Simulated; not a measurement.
# HfMg3 (P1): convergence with scf convergence dr2 threshold

Aim: find how far scf convergence dr2 threshold must go before the results for HfMg3 settle, at PBE. This setting moves, with any that are tied to it; all else stays.

All numbers are computed with an electronic-structure code; they aren't measurements. Logs are shortened: lines on timing, memory, paths and dates and some standing lists are left out, and cuts for length are marked.

## (1) The cell of the first run

The typed cell holds 4 atoms: a = 5.480 Å, b = 5.480 Å, c = 5.480 Å, α = 132.05°, β = 132.05°, γ = 70.14°.

The cell comes from a database or a generator and needn't be the stable form of this composition.

The cell isn't the ideal one: atoms moved at random, drawn with an rms of 0.05 Å.

## (2) With scf convergence dr2 threshold 0.01

The input, input.yaml:

```yaml
crystal:
  lattice:
    - [-2.226353, 2.226353, 4.48462]
    - [2.226353, -2.226353, 4.48462]
    - [2.226353, 2.226353, -4.48462]
  atoms:
    - { symbol: Hf, position: [0.012484, 0.010233, 0.018379] }
    - { symbol: Mg, position: [0.765462, 0.251491, 0.521072] }
    - { symbol: Mg, position: [0.250951, 0.765182, 0.509193] }
    - { symbol: Mg, position: [0.499442, 0.490353, -0.007816] }
hamiltonian:
  xc: pbe
  pseudopotentials: { kind: paw, level: accurate }
kpoints:
  mp_grid: { grid: [5, 5, 6] }
scf:
  occupations: { method: cold, width: 0.05 }
  convergence: { dr2_threshold: 0.01 }
output:
  forces: true
  stress: true
  eigenvalues: true
```

Potentials or basis: built-in PAW earlier set.

Started as:

```bash
$ dft run input.yaml --threads 2 --pin off --max-ram 5632MiB --backend cpu --events-out ev --progress --plain --runs-dir out
```

The program printed:

```text
Warning: scf.convergence.dr2_threshold = 1e-2 eV is looser than this run's default, which is 1e-7 eV or tighter. The error in the forces grows as the threshold's square root, so leave the key out unless less accurate forces are enough
Warning: output.stress: scf.convergence.dr2_threshold = 1e-2 eV is looser than the 4e-10 eV advised for a printed stress (1e-10 eV for each atom of the cell: 4). What an SCF threshold leaves in a stress goes as its square root, and in the free energy as the threshold itself, and one threshold admits the most on a small cell: of the crystals measured, under no hybrid functional and no lock of the moments, on runs that ended without the residual-converged pass, on stresses that held no estimate of that error, the worst erred by over 100 MPa in a component at 1e-7 eV an atom and by under 5 at 1e-10. Set scf.convergence.dr2_threshold to 4e-10 eV or tighter. The threshold is an SCF's pass mark: one that does not reach it within its budget of iterations ends unconverged, or closes short of it on a stop that the run arms, and scf.convergence.dr2_threshold's page says what that costs each kind of run
Warning: RAYON_NUM_THREADS=2 ignored (pool sized by the plan → 2); use --threads N
Engine: dft, aarch64-unknown-linux-gnu
Pseudopotentials: kind: paw, level: accurate
Pseudopotential: Hf, paw, valence charge 26, recommended cutoff 620 eV (high), Hf.paw
Pseudopotential: Mg, paw, valence charge 10, recommended cutoff 760 eV (high), Mg.paw
Functional definition: PBE
  parameter kappa = 0.804
  parameter beta = 0.06672455060314922
  exchange = pbe_x(kappa = kappa, mu = beta*pi^2/3)
  correlation = pbe_c(beta = beta)
Crystal: 4 atoms, lattice volume = 88.915 Å³
Basis set: ecut = 760 eV, 4213 PW (Γ), exchange–correlation on 100×100×100 points (8 copies of the dense FFT grid, shifted against one another)
Bands: 34, of which v1, the nominal top of the filled ones, is band 28 counted from 1 (27 counted from 0)
Symmetry: 1 space group operations
Space group: P1 (ITA 1), of the structure as read, at distance tolerance 4.5e-5 Å
k-points: 76 of 150 (time reversal used)
Non-local potential: Hf, projectors of the file, l = 0: 3, l = 1: 3, l = 2: 2, l = 3: 3
Non-local potential: Mg, projectors of the file, l = 0: 2, l = 1: 3, l = 2: 1, l = 3: 1
PAW form: soft (Blöchl's): semilocal exchange-correlation on the pseudo side does not see the compensation charge
PAW one-centre angular grid: Hf, 590 points (default); XC on 96 Gauss nodes
PAW one-centre angular grid: Mg, 194 points (default); XC on 64 Gauss nodes
Initial density: superposition of atomic densities (chi_scale 0.1, normalization cell, long waves kept (reshape's long-wave potential 0.00 eV rms))
Initial wavefunctions: pseudopotential atomic-orbital guess
Functional: x = pbe(κ = 0.804, μ = 0.2195149727645171), c = pbe(β = 0.06672455060314922)
SCF iter   1: F=—  HF=-21508.139142 eV  |F-HF|=—  |Δ(HF+E_count)|=         —  Δρ=1.90e-2  dr2=5.04e-1  ethr=3.10e-3  ⟨swp⟩=6.0  Hψ=9679  notcnv=0
preconditioner: auto → Kerker (q_TF=auto, 2.526 Å⁻¹)  [metal: Δε(μ)=0.011 eV  Ē_g=10.046 eV  σ=0.050 eV  W_gap=0.16  n_scr=22 (ndim 8)  ℏωp=19.3 eV  f_vac=0.000  D(μ)=3.59/eV (n_scr^D=30)]
SCF iter   2: F=—  HF=-21508.066541 eV  |F-HF|=—  |Δ(HF+E_count)|=   7.26e-2  S|Δr|=    0.00e0  Δρ=1.24e-2  dr2=2.05e-1  ethr=9.00e-4  ⟨swp⟩=2.4  Hψ=3688  notcnv=0  defer=95
SCF iter   3: F=—  HF=-21508.041919 eV  |F-HF|=—  |Δ(HF+E_count)|=   2.46e-2  S|Δr|=    0.00e0  Δρ=6.21e-3  dr2=3.75e-2  ethr=3.65e-4  ⟨swp⟩=2.1  Hψ=3766  notcnv=0  defer=95
SCF iter   4: F=—  HF=-21508.012929 eV  |F-HF|=—  |Δ(HF+E_count)|=   2.90e-2  S|Δr|=    0.00e0  Δρ=2.13e-3  dr2=9.31e-3  ethr=6.70e-5  ⟨swp⟩=3.0  Hψ=4933  notcnv=0  defer=95
SCF iter   5: F=-21508.010317 eV  HF=-21508.010504 eV  |F-HF|=1.87e-4  |Δ(HF+E_count)|=   2.42e-3  S|Δr|=    0.00e0  Δρ=4.67e-4  dr2=2.97e-4  ethr=1.66e-5  ⟨swp⟩=10.5  Hψ=11061  notcnv=0
SCF 1 converged in 5 iterations: F = -21508.010317 eV  dr2 = 2.97e-4
SCF converged after 5 iterations
Stability not checked: this state was not tested for a lower state beside it, because cold or Methfessel-Paxton smearing, or corrected tetrahedra, fill the levels in a way that the test cannot read (fill_not_monotonic; see scf.lower_state_search)
Free energy (F): -21508.010317 eV
Harris-Foulkes:  -21508.010504 eV  (|F-HF|=1.87e-4)
Internal energy: -21508.009148 eV  (E = F + TS)
E sigma→0 (E₀):  -21508.009928 eV
Entropy (-TS):   -0.001169 eV (-0.292 meV/atom)
Fermi energy:    8.786522 eV
--- Per-component energies (eV) ---
  E_band       = -1226.583484
  E_kinetic    = 1002.932740
  E_local      = -14526.497061  (includes V_loc(G=0)·N_el)
  E_nonlocal   = 2126.538478
  E_hartree    = 5244.396255
  E_xc         = -725.206995
  E_vxc        = -473.503627  (∫ρ·V_xc dr)
  E_paw        = -8124.263177  (= ΣΔE_a)
  E_vpaw       = 153.783224  (= ΣTr[D̂ρ^β])
  E_aug_tail   = -0.000076  (compensation charges beyond the density's cutoff)
  E_ewald      = -6505.909313
  E_smearing   = -0.001169  (= −TS)
  E_closure    = -0.000000  (closes the sum)
  Σ components = -21508.010317   (vs F -21508.010317, Δ=0.00e0)
--- Forces (eV/Å), atoms counted from 1 ---
  atom   1  Hf    -0.20596838    -0.15662450    -0.05407795
  atom   2  Mg     0.01981185    -0.20672843     0.11009062
  atom   3  Mg    -0.13861331     0.19578823    -0.11045728
  atom   4  Mg     0.32501145     0.16774516     0.05441171
  max |Σ_I F_I| component: 2.42e-4 eV/Å
--- Stress (GPa, compression-positive) ---
        0.617914       0.202168      -0.108589
        0.202168       0.848998      -0.301493
       -0.108578      -0.301469      -1.291596
  P = ⅓ Tr σ = 0.0584 GPa (0.584 kbar)
--- Band table (eV; the first three rows and the last of 76) ---
  k-point 0: bands = ["-66.5154", "-66.5128", "-66.4782", "-53.7540", "-33.2897", "-33.2858", "-33.2743", "-33.2710", "-33.2681", "-33.2579", "-33.2489", "-33.2229", "-33.2227", "-22.3834", "-22.3198", "-22.3122", "-3.7668", "-3.7635", "-3.7591", "-3.7499", "-3.7448", "-3.7224", "-3.7223", "1.8684", "7.8444", "7.9998", "8.3876", "8.4089", "9.1736", "9.9375", "11.3491", "11.3785", "11.5745", "12.5539"]
  k-point 1: bands = ["-66.5151", "-66.5131", "-66.4782", "-53.7540", "-33.2913", "-33.2811", "-33.2733", "-33.2712", "-33.2705", "-33.2591", "-33.2499", "-33.2230", "-33.2222", "-22.3834", "-22.3220", "-22.3147", "-3.7666", "-3.7637", "-3.7593", "-3.7495", "-3.7450", "-3.7224", "-3.7223", "2.3368", "7.7225", "7.8436", "7.9048", "8.1864", "8.7785", "9.7249", "10.9154", "11.3614", "11.5361", "13.2786"]
  k-point 2: bands = ["-66.5145", "-66.5136", "-66.4782", "-53.7539", "-33.2939", "-33.2831", "-33.2710", "-33.2694", "-33.2658", "-33.2615", "-33.2530", "-33.2233", "-33.2211", "-22.3833", "-22.3262", "-22.3190", "-3.7663", "-3.7640", "-3.7595", "-3.7487", "-3.7454", "-3.7225", "-3.7223", "3.6732", "6.8245", "7.2252", "7.5363", "7.8548", "8.4245", "9.2349", "9.9346", "11.3316", "12.3216", "12.8593"]
  k-point 75: bands = ["-66.5145", "-66.5136", "-66.4782", "-53.7539", "-33.2891", "-33.2855", "-33.2755", "-33.2680", "-33.2658", "-33.2607", "-33.2529", "-33.2231", "-33.2214", "-22.3833", "-22.3274", "-22.3162", "-3.7661", "-3.7644", "-3.7593", "-3.7489", "-3.7453", "-3.7229", "-3.7219", "3.4896", "6.2985", "7.3417", "7.6343", "8.2626", "8.8319", "9.0170", "10.4778", "11.4193", "11.9789", "12.9021"]
```

It took 20 s on 2 threads of Arm Neoverse V2, shared host; peak memory 0.68 GiB.

Results:

```
Free energy            : -21508.0103 eV
Pressure               : 0.1 GPa
Largest force          : 0.370 eV/Å
Band gap on the k mesh : none (metal or under the smearing width)
```

## (3) With scf convergence dr2 threshold 0.001

input.yaml, as its differences from that of step 2:

```diff
@@ -17,3 +17,3 @@
   occupations: { method: cold, width: 0.05 }
-  convergence: { dr2_threshold: 0.01 }
+  convergence: { dr2_threshold: 0.001 }
 output:
```

Potentials or basis: built-in PAW earlier set.

Started as:

```bash
$ dft run input.yaml --threads 2 --pin off --max-ram 5632MiB --backend cpu --events-out ev --progress --plain --runs-dir out
```

Run time: 21 s. Hardware: 2 threads of Arm Neoverse V2, shared host; peak memory 0.69 GiB.

What came out:

| Item | Value |
| --- | --- |
| Free energy | -21508.0104 eV |
| Pressure | 0.0 GPa |
| Largest force | 0.369 eV/Å |
| Band gap on the k mesh | none (metal or under the smearing width) |

## (4) With scf convergence dr2 threshold 0.0001

input.yaml, as its differences from that of step 3:

```diff
@@ -17,3 +17,3 @@
   occupations: { method: cold, width: 0.05 }
-  convergence: { dr2_threshold: 0.001 }
+  convergence: { dr2_threshold: 0.0001 }
 output:
```

Started as:

```bash
$ dft run input.yaml --threads 2 --pin off --max-ram 5632MiB --backend cpu --events-out ev --progress --plain --runs-dir out
```

Run time: 21 s. Hardware: 2 threads of Arm Neoverse V2, shared host; peak memory 0.69 GiB.

What came out:

* Free energy: -21508.0104 eV
* Pressure: 0.0 GPa
* Largest force: 0.370 eV/Å
* Band gap on the k mesh: none (metal or under the smearing width)

## (5) With scf convergence dr2 threshold 1e-05

input.yaml, as its differences from that of step 4:

```diff
@@ -17,3 +17,3 @@
   occupations: { method: cold, width: 0.05 }
-  convergence: { dr2_threshold: 0.0001 }
+  convergence: { dr2_threshold: 1.0e-05 }
 output:
```

Started as:

```bash
$ dft run input.yaml --threads 2 --pin off --max-ram 5632MiB --backend cpu --events-out ev --progress --plain --runs-dir out
```

Wall time 21 s (2 threads of Arm Neoverse V2, shared host); peak memory 0.69 GiB.

Results:

```yaml
Free_energy: -21508.0105 eV
Pressure: 0.0 GPa
Largest_force: 0.369 eV/Å
Band_gap_on_the_k_mesh: none (metal or under the smearing width)
```

## (6) With scf convergence dr2 threshold 1e-06

input.yaml, as its differences from that of step 5:

```diff
@@ -17,3 +17,3 @@
   occupations: { method: cold, width: 0.05 }
-  convergence: { dr2_threshold: 1.0e-05 }
+  convergence: { dr2_threshold: 1.0e-06 }
 output:
```

Potentials or basis: built-in PAW earlier set.

Started as:

```bash
$ dft run input.yaml --threads 2 --pin off --max-ram 5632MiB --backend cpu --events-out ev --progress --plain --runs-dir out
```

Run time: 22 s. Hardware: 2 threads of Arm Neoverse V2, shared host; peak memory 0.69 GiB.

It converged, with:

```
Free energy            : -21508.0105 eV
Pressure               : 0.0 GPa
Largest force          : 0.369 eV/Å
Band gap on the k mesh : none (metal or under the smearing width)
```

## (7) With scf convergence dr2 threshold 1e-07

input.yaml, as its differences from that of step 6:

```diff
@@ -17,3 +17,3 @@
   occupations: { method: cold, width: 0.05 }
-  convergence: { dr2_threshold: 1.0e-06 }
+  convergence: { dr2_threshold: 1.0e-07 }
 output:
```

Started as:

```bash
$ dft run input.yaml --threads 2 --pin off --max-ram 5632MiB --backend cpu --events-out ev --progress --plain --runs-dir out
```

It took 22 s on 2 threads of Arm Neoverse V2, shared host; peak memory 0.68 GiB.

The run converged. Its results:

```yaml
Free_energy: -21508.0105 eV
Pressure: 0.0 GPa
Largest_force: 0.369 eV/Å
Band_gap_on_the_k_mesh: none (metal or under the smearing width)
```

## (8) With scf convergence dr2 threshold 1e-09

input.yaml, as its differences from that of step 7:

```diff
@@ -17,3 +17,3 @@
   occupations: { method: cold, width: 0.05 }
-  convergence: { dr2_threshold: 1.0e-07 }
+  convergence: { dr2_threshold: 1.0e-09 }
 output:
```

Started as:

```bash
$ dft run input.yaml --threads 2 --pin off --max-ram 5632MiB --backend cpu --events-out ev --progress --plain --runs-dir out
```

Wall time 27 s (2 threads of Arm Neoverse V2, shared host); peak memory 0.68 GiB.

Results (log left out):

```yaml
Free_energy: -21508.0105 eV
Pressure: 0.0 GPa
Largest_force: 0.369 eV/Å
Band_gap_on_the_k_mesh: none (metal or under the smearing width)
```

## (9) With scf convergence dr2 threshold 1e-11

input.yaml, as its differences from that of step 8:

```diff
@@ -17,3 +17,3 @@
   occupations: { method: cold, width: 0.05 }
-  convergence: { dr2_threshold: 1.0e-09 }
+  convergence: { dr2_threshold: 1.0e-11 }
 output:
```

Potentials or basis: built-in PAW earlier set.

Started as:

```bash
$ dft run input.yaml --threads 2 --pin off --max-ram 5632MiB --backend cpu --events-out ev --progress --plain --runs-dir out
```

Wall time 28 s (2 threads of Arm Neoverse V2, shared host); peak memory 0.68 GiB.

It converged, with:

| Property | Result |
| --- | --- |
| Free energy | -21508.0105 eV |
| Pressure | 0.0 GPa |
| Largest force | 0.369 eV/Å |
| Band gap on the k mesh | none (metal or under the smearing width) |

## (10) Result

| scf convergence dr2 threshold | energy less the tightest run, at zero smearing (meV/atom) | SCF cycles | CPU time (s) | peak memory (GiB) |
| --- | --- | --- | --- | --- |
| 0.01 | 0.03 | 5 | 40 | 0.68 |
| 0.001 | 0.00 | 6 | 42 | 0.69 |
| 0.0001 | 0.00 | 6 | 42 | 0.69 |
| 1e-05 | 0.00 | 7 | 42 | 0.69 |
| 1e-06 | 0.00 | 8 | 44 | 0.69 |
| 1e-07 | 0.00 | 9 | 43 | 0.68 |
| 1e-09 | 0.00 | 11 | 53 | 0.68 |
| 1e-11 | 0.00 | 12 | 56 | 0.68 |

Against the tightest run, the energy stays within 1 meV/atom from 0.01 on. The tightest run that finished is the yardstick and may itself not be fully converged.
